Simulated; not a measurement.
A plane-wave DFT run (scalar-relativistic PAW potentials unless the input names others): input and command.

```yaml
crystal:
  lattice:
    - [3.4857961965, 0.0, 0.0]
    - [0.0, 3.4857961965, 0.0]
    - [0.0, 0.0, 10.8432919438]
  atoms:
    - { symbol: Ge, position: [0.0, 0.0, 0.5] }
    - { symbol: Ge, position: [0.5, 0.5, 0.0] }
    - { symbol: S, position: [0.0, 0.5, 0.8686580746] }
    - { symbol: S, position: [0.0, 0.5, 0.3686580746] }
    - { symbol: S, position: [0.5, 0.0, 0.6313419254] }
    - { symbol: S, position: [0.5, 0.0, 0.1313419254] }
basis:
  ecutwfc: 420
kpoints:
  mp_grid: { grid: [8, 8, 4] }
hamiltonian:
  xc: pbe
  dispersion: d3bj
scf:
  occupations: { method: gaussian, width: 0.05 }
  max_iter: 75
output:
  forces: true
  eigenvalues: true
  stress: true
magnetization:
  spin_polarized: true
  initial_magnetization: 40
```

```bash
dft run input.yaml --threads 1 --pin off --max-ram 2560MiB --backend cpu --events-out ev --progress --plain --runs-dir out
```

Abridged log:
```
Basis set: ecut = 420 eV, 2545 PW (Γ), exchange–correlation on 48×48×150 points (8 copies of the dense FFT grid, shifted against one another)
Bands: 56, of which v1, the nominal top of the filled ones, is band 26 counted from 1 (25 counted from 0)
Symmetry: 16 space group operations
k-points: 45 of 256
SCF iter   1: F=—  HF=-11899.976548 eV  |F-HF|=—  |Δ(HF+E_count)|=         —  Δρ=3.69e-1 (↑3.69e-1 ↓6.98e-2) dr2=9.15e1  dr2_m=5.67e1  M=40.000 μB ∫|m|=40.000 μB  β_m=1.00  ethr=3.10e-3  ⟨swp⟩=9.2  Hψ=25093  notcnv=0  defer=12
spin=Collinear: Kerker preconditioning applied to the charge; magnetization (m = ρ↑ − ρ↓) channel mixes plain (no charge-response kernel on spin).
SCF iter   2: F=—  HF=-12143.823996 eV  |F-HF|=—  |Δ(HF+E_count)|=         —  Δρ=2.66e-1 (↑1.75e-1 ↓2.66e-1) dr2=2.19e1  dr2_m=5.70e1  M=7.906 μB ∫|m|=7.921 μB  β_m=0.30  ethr=3.10e-3  ⟨swp⟩=3.7  Hψ=16508  notcnv=0  defer=499
Mixer restart at iter 2: flushing history
SCF iter   3: F=—  HF=-12167.061945 eV  |F-HF|=—  |Δ(HF+E_count)|=    2.32e1  Δρ=1.89e-1 (↑1.40e-1 ↓1.89e-1) dr2=4.27e0  dr2_m=3.21e1  M=3.981 μB ∫|m|=4.049 μB  β_m=0.30  ethr=3.10e-3  ⟨swp⟩=3.8  Hψ=12696  notcnv=0  defer=669
SCF iter   4: F=—  HF=-12180.625335 eV  |F-HF|=—  |Δ(HF+E_count)|=    1.36e1  Δρ=1.33e-1 (↑1.11e-1 ↓1.33e-1) dr2=1.06e0  dr2_m=1.78e1  M=2.111 μB ∫|m|=2.248 μB  β_m=0.30  ethr=3.10e-3  ⟨swp⟩=2.6  Hψ=10275  notcnv=0  defer=728
SCF iter   5: F=—  HF=-12190.563264 eV  |F-HF|=—  |Δ(HF+E_count)|=    9.94e0  Δρ=9.42e-2 (↑8.93e-2 ↓9.42e-2) dr2=4.46e-1  dr2_m=1.01e1  M=0.557 μB ∫|m|=1.020 μB  β_m=0.30  ethr=2.03e-3  ⟨swp⟩=2.9  Hψ=8364  notcnv=0  defer=728
SCF iter   6: F=—  HF=-12196.266012 eV  |F-HF|=—  |Δ(HF+E_count)|=    5.70e0  Δρ=6.78e-2 (↑6.78e-2 ↓6.33e-2) dr2=9.99e-2  dr2_m=5.17e0  M=0.234 μB ∫|m|=0.701 μB  β_m=0.30  ethr=8.57e-4  ⟨swp⟩=2.6  Hψ=9966  notcnv=0  defer=730
SCF iter   7: F=—  HF=-12198.830484 eV  |F-HF|=—  |Δ(HF+E_count)|=    2.56e0  Δρ=4.76e-2 (↑4.65e-2 ↓4.76e-2) dr2=1.16e-1  dr2_m=2.65e0  M=0.007 μB ∫|m|=0.497 μB  β_m=0.30  ethr=1.92e-4  ⟨swp⟩=2.7  Hψ=10562  notcnv=0  defer=726
Mixer restart at iter 7: flushing history
spin-set hold released at iteration 7 (site moments contracting): the magnetisation degrees of freedom join the quasi-Newton model from the next iteration; the mixer history was flushed
SCF iter   8: F=—  HF=-12200.195394 eV  |F-HF|=—  |Δ(HF+E_count)|=    1.36e0  Δρ=3.38e-2 (↑3.28e-2 ↓3.38e-2) dr2=7.30e-2  dr2_m=1.33e0  M=0.000 μB ∫|m|=0.381 μB  β_m=0.65  ethr=1.92e-4  ⟨swp⟩=2.2  Hψ=6805  notcnv=0  defer=731
   ...
SCF iter  10: F=—  HF=-12201.501494 eV  |F-HF|=—  |Δ(HF+E_count)|=   2.70e-3  Δρ=6.36e-4 (↑6.36e-4 ↓5.92e-4) dr2=2.30e-3  dr2_m=2.07e-4  M=0.000 μB ∫|m|=0.027 μB  β_m=0.88  ethr=1.16e-5  ⟨swp⟩=2.7  Hψ=7216  notcnv=0  defer=730
SCF iter  11: F=—  HF=-12201.502678 eV  |F-HF|=—  |Δ(HF+E_count)|=   1.18e-3  Δρ=2.72e-4 (↑2.71e-4 ↓2.72e-4) dr2=5.72e-4  dr2_m=5.09e-6  M=0.000 μB ∫|m|=0.005 μB  β_m=0.78  ethr=4.42e-6  ⟨swp⟩=2.1  Hψ=6483  notcnv=0  defer=730
SCF iter  12: F=—  HF=-12201.502620 eV  |F-HF|=—  |Δ(HF+E_count)|=   5.85e-5  Δρ=1.16e-4 (↑1.11e-4 ↓1.16e-4) dr2=8.11e-5  dr2_m=8.62e-6  M=0.000 μB ∫|m|=0.004 μB  β_m=0.89  ethr=1.10e-6  ⟨swp⟩=2.0  Hψ=6569  notcnv=0  defer=730
SCF iter  13: F=—  HF=-12201.508043 eV  |F-HF|=—  |Δ(HF+E_count)|=   5.42e-3  Δρ=2.20e-5 (↑1.82e-5 ↓2.20e-5) dr2=3.55e-6  dr2_m=1.23e-7  M=0.000 μB ∫|m|=0.001 μB  β_m=0.94  ethr=1.56e-7  ⟨swp⟩=2.0  Hψ=5843  notcnv=0  defer=730
SCF iter  14: F=—  HF=-12201.508044 eV  |F-HF|=—  |Δ(HF+E_count)|=   1.49e-6  Δρ=7.27e-6 (↑6.98e-6 ↓7.27e-6) dr2=6.11e-7  dr2_m=5.28e-9  M=0.000 μB ∫|m|=0.000 μB  β_m=0.97  ethr=6.83e-9  ⟨swp⟩=2.0  Hψ=5139  notcnv=0  defer=730
SCF iter  15: F=—  HF=-12201.508044 eV  |F-HF|=—  |Δ(HF+E_count)|=   2.54e-7  Δρ=2.16e-6 (↑1.86e-6 ↓2.16e-6) dr2=2.00e-8  dr2_m=1.94e-9  M=0.000 μB ∫|m|=0.000 μB  β_m=0.99  ethr=1.92e-10  ⟨swp⟩=10.8  Hψ=22405  notcnv=0
SCF iter  16: F=—  HF=-12201.508044 eV  |F-HF|=—  |Δ(HF+E_count)|=   2.23e-8  Δρ=4.62e-7 (↑4.62e-7 ↓4.29e-7) dr2=1.10e-9  dr2_m=8.91e-11  M=0.000 μB ∫|m|=0.000 μB  β_m=0.99  ethr=3.85e-11  ⟨swp⟩=3.0  Hψ=9205  notcnv=0
SCF iter  17: F=-12201.508044 eV  HF=-12201.508044 eV  |F-HF|=1.47e-10  |Δ(HF+E_count)|=   1.74e-9  Δρ=1.24e-7 (↑1.24e-7 ↓1.15e-7) dr2=1.09e-10  dr2_m=8.80e-13  M=0.000 μB ∫|m|=0.000 μB  ethr=2.11e-12  ⟨swp⟩=2.0  Hψ=7761  notcnv=0
SCF 1 converged in 17 iterations: F = -12201.508044 eV  dr2 = 1.09e-10
WARN: the starting moments were not kept: the SCF closed with an absolute magnetisation of 1.5e-6 μB, where they sum to 40 μB in size (6 sites). That is at most 0.1 of that sum. Measured as dr2_m measures the in/out step, that magnetisation stands 1.7e-13 eV from none, at or under the dr2_threshold of 1.0e-7 eV: it is no larger than a step whose dr2_m would equal this threshold. The system may hold no moment; this SCF shows only that its start led to no more than that. To try another start: raise the starting moments (crystal.atoms[].spin, magnetization.per_species, magnetization.initial_magne ...
SCF converged after 17 iterations
Magnetization: 0.0000 μB (26.0000 up, 26.0000 down)
Absolute magnetization: 0.0000 μB (∫|ρ↑−ρ↓|, with the PAW one-centre terms)
Spin contamination: 0.0000 ħ² per cell (⟨S²⟩ above its minimum at these occupations)
Per-site moments (μB) at R_I (Å): [(2.69440834e-8, 0.92844386), (2.69440833e-8, 0.92844386), (-1.23350843e-7, 0.92844386), (-1.23350843e-7, 0.92844386), (-1.23350843e-7, 0.92844386), (-1.23350843e-7, 0.92844386)]
Free energy (F): -12201.508044 eV
Harris-Foulkes:  -12201.508044 eV  (|F-HF|=1.47e-10)
Internal energy: -12201.508044 eV  (E = F + TS)
E sigma→0 (E₀):  -12201.508044 eV
Fermi energy:    6.300755 eV
  E_disp       = -1.713230  (pairwise vdW)
--- Forces (eV/Å), atoms counted from 1 ---
  atom   1  Ge     0.00000000     0.00000000     0.00000000
  atom   2  Ge     0.00000000     0.00000000     0.00000000
  atom   3  S      0.00000000     0.00000000     0.00071817
  atom   4  S      0.00000000     0.00000000     0.00071817
  atom   5  S      0.00000000     0.00000000    -0.00071817
  atom   6  S      0.00000000     0.00000000    -0.00071817
--- Stress (GPa, compression-positive) ---
        0.015136       0.000000       0.000000
        0.000000       0.015136       0.000000
        0.000000       0.000000      -0.004514
  P = ⅓ Tr σ = 0.0086 GPa (0.086 kbar)
```

Apart from outputs and empty bands, the input differs from a reference run on usual settings in magnetization: not typed → {"spin_polarized": true, "initial_magnetization": 40}; scf.max_iter: not typed → 75. The reference, at the same geometry, gave pressure 0.01 GPa, largest force 0.001 eV/Å, gap on the mesh 1.05 eV. This run converged in 17 SCF iterations (reference: 6) with an energy at zero smearing within 0.01 meV/atom of the reference's, pressure 0.01 GPa, largest force 0.001 eV/Å, gap on the mesh 1.05 eV.

It took 64 s on 1 thread of Arm Neoverse V1 (shared host), peak memory 0.66 GiB.